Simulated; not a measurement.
## Sensitivity of the gradients in ZrO2 with nitrogen replacing O to the input

Cell: a supercell of ZrO2 (fluorite type, Fm-3m) built from a COD entry (the entry's cell lengths or inner coordinates differ somewhat from later room-temperature determinations), with all atoms left at the host's positions.

```cif
data_Zr8NO15
_symmetry_space_group_name_H-M 'F-43m'
_symmetry_Int_Tables_number 216
_cell_length_a 10.1400
_cell_length_b 10.1400
_cell_length_c 10.1400
_cell_angle_alpha 90.000
_cell_angle_beta 90.000
_cell_angle_gamma 90.000
loop_
_atom_site_label
_atom_site_type_symbol
_atom_site_symmetry_multiplicity
_atom_site_Wyckoff_symbol
_atom_site_fract_x
_atom_site_fract_y
_atom_site_fract_z
Zr1 Zr 16 e 0.3750 0.1250 0.3750
Zr4 Zr 16 e 0.8750 0.8750 0.6250
N N 4 a 0.5000 0.0000 0.5000
O10 O 24 g 0.7500 0.0000 0.7500
O16 O 4 b 0.0000 0.5000 0.0000
O17 O 4 d 0.7500 0.7500 0.7500
O18 O 24 f 0.0000 0.7500 0.0000
O24 O 4 c 0.2500 0.2500 0.2500
```

One atom of each set is listed; the run and its k-mesh use a cell of 24 atoms with edges of 7.17, 7.17, 7.17 Å.

Reference run. The numbers come from a DFT calculation (PBE, plane waves and PAW, scalar-relativistic, collinear spin, 420 eV cutoff, Γ-centred 3×3×3 k-points, Fermi–Dirac smearing 0.01 eV). Start moments as typed (μB): 1 on each N, none on the rest.

Task: The input is changed as follows: `scf.convergence.dr2_threshold`: not typed → 0.0001. What happens to V_zz (10²¹ V/m²) and η?

Result: 

| site | V_zz reference | η reference | V_zz changed | η changed |
| --- | --- | --- | --- | --- |
| Zr1 | -1.97 | 0.00 | -1.96 | 0.00 |
| Zr4 | 0.21 | 0.00 | 0.21 | 0.00 |
| N | 0.00 | – | 0.00 | – |
| O10 | -0.25 | 0.04 | -0.25 | 0.04 |
| O18 | 1.12 | 0.07 | 1.12 | 0.07 |

No V_zz moves by more than 0.01. Other sites without a gradient aren't listed. SCF iterations: 14 and 10. New warnings: force scf threshold loose, stability check not made, stress scf threshold loose. In the changed run the SCF threshold is loose, yet the gradients stay close to the reference.

On the reference run: The defect repeats with the cell of 24 atoms, so it feels its images: sites between two images don't show the values beside a lone defect, and zeros or small values of η there can come from the images' arrangement. This high-symmetry form of ZrO2 is unstable when cold, to shifts of the oxygen columns, towards the tetragonal form. The symmetry of the cell holds that distortion back, wholly or in part, and it would change the field gradients, the more the larger the distortion. The defect cell has no gap above 0.1 eV on its mesh, so the values can hang on the smearing and the k-mesh. Without spin–orbit coupling (the program notes it for Zr) the gradients can shift by some per cent, and by up to a factor of two, as the program warns. The cell keeps the host's lattice, where the PBE pressure is 8 GPa. The neighbours have not yet relaxed around the defect (largest force 0.41 eV/Å), so a real crystal will differ.

Of two timed runs behind this (inputs of 24 atoms), the shorter took 52 s of wall time and the longer 60 s, on one thread of Arm Neoverse V1. Launch command: `dft run input.yaml --threads 1 --pin off --max-ram 3072MiB --backend cpu --events-out ev --progress --plain --runs-dir out`. The machines were shared, so the times are rough. The program was a development build.
